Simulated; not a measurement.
**Deforming CuCl**

```
CELL_PARAMETERS angstrom
0.00000 2.71010 2.71010
2.71010 0.00000 2.71010
2.71010 2.71010 0.00000
ATOMIC_POSITIONS crystal
Cu 0.00000 0.00000 0.00000
Cl 0.75000 0.75000 0.75000
```

Atoms are numbered in the order listed.

The conventional cell has a = 5.420 Å, b = 5.420 Å, c = 5.420 Å, α = 90.00°, β = 90.00°, γ = 90.00°. Cu (atom 1) has 4 Cl at 2.35 Å as nearest neighbours. Cl (atom 2) is surrounded by 4 Cu at 2.35 Å.

The cell is COD entry 9013925, as deposited and not checked against the literature; nothing was relaxed.

Computed with DFT, PBE, all-electron PAW with datasets made for the crystal, scalar-relativistic.

Numerical set-up: a Γ-centred 13×13×13 k mesh, Fermi–Dirac smearing of 0.05 eV, cutoff 300 eV (chosen by the program for this cell), no spin polarisation.

The unchanged cell is at 0.14 GPa.

Semilocal functionals give too small gaps.

x, y and z are the Cartesian axes of the cell as listed; fractional coordinates follow a strain, and an engineering shear is twice the off-diagonal strain component.

Vzz stands for the principal value of largest size of the field-gradient tensor, whatever its axis.

**Question.** With this change (z strained by -1 % at fixed volume), what becomes of the energy and stress and field gradients and gap?

**Answer.** Energy change under 1 meV/atom; stress change (xx, yy, zz, yz, xz, xy) -0.07, -0.07, 0.12, 0.00, 0.00, 0.00 GPa, compression positive; Vzz in 10²¹ V/m²: Cu1 0 → 0.15 (η = 0.00), Cl2 0 → -0.34 (η = 0.00); gap on the k mesh 0.53 → 0.52 eV.

**Question.** With this change (equal xy, yz and zx engineering shear strains of +1.5 %), what becomes of the energy and stress and forces and field gradients and gap?

**Answer.** Energy change +1 meV/atom; stress change (xx, yy, zz, yz, xz, xy) 0.05, 0.05, 0.05, -0.53, -0.53, -0.53 GPa, compression positive; change of the force on Cl2 (0.037, 0.037, 0.037) eV/Å; Vzz in 10²¹ V/m²: Cu1 0 → 0.49 (η = 0.00), Cl2 0 → 0.21 (η = 0.00); gap on the k mesh 0.53 → 0.52 eV.

**Question.** With this change (atom 1 (Cu) moved by (0.1200, 0.0000, 0.0000) Å), what becomes of the energy and stress and forces and field gradients and gap?

**Answer.** Energy change +5 meV/atom; stress change (xx, yy, zz, yz, xz, xy) 0.17, 0.46, 0.46, -1.36, 0.00, 0.00 GPa, compression positive; change of the force on Cu1 (-0.178, 0.000, 0.000) eV/Å; Vzz in 10²¹ V/m²: Cu1 0 → -1.50 (η = 0.92), Cl2 0 → 1.79 (η = 0.92); gap on the k mesh 0.53 → 0.52 eV.

**Question.** What force constant does this one finite step give for Cu1 along its displacement (all its periodic images move with it)?

**Answer.** k = −ΔF·u/|u|² = 1.49 eV/Å², so the force pulls the atom back.

Timing: 4 timed runs behind this (inputs of 2 atoms) took 28 to 85 s of wall time each, on one thread (processor not recorded). Launch command of the longest: `dft run input.yaml --threads 1 --pin off --max-ram 2048MiB --backend cpu --events-out ev --progress --plain --runs-dir out`. The program was a development build.
